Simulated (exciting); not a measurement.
# Ge: equation of state with PBE

Ge:

```
Ge
1.0
     0.00000    2.82891    2.82891
     2.82891    0.00000    2.82891
     2.82891    2.82891    0.00000
Ge
2
Direct
  0.75000 0.75000 0.75000
  0.50000 0.50000 0.50000
```

```
Program             : exciting sodium
Task                : equation of state
Functional          : PBE
Potentials or basis : all-electron LAPW+lo, shipped species files, valence relativity iora*
rgkmax              : 9
k mesh              : 8 × 8 × 8
Occupations         : fermi-dirac, width 0.05 eV
Spin                : no spin polarisation
```

- Equilibrium volume: 23.93 Å³/atom (rough: see the caveat)
- Bulk modulus: 57 GPa (rough)

Energy against volume, from the lowest point:
```
volume (Å³/atom)  energy (meV/atom)
          21.281              65.71
          21.733              43.25
          22.186              26.08
          22.639              13.78
          23.092               5.46
          23.545               1.09
          23.997               0.00
```

Caveat: the minimum lies near or beyond the end of the volumes run.
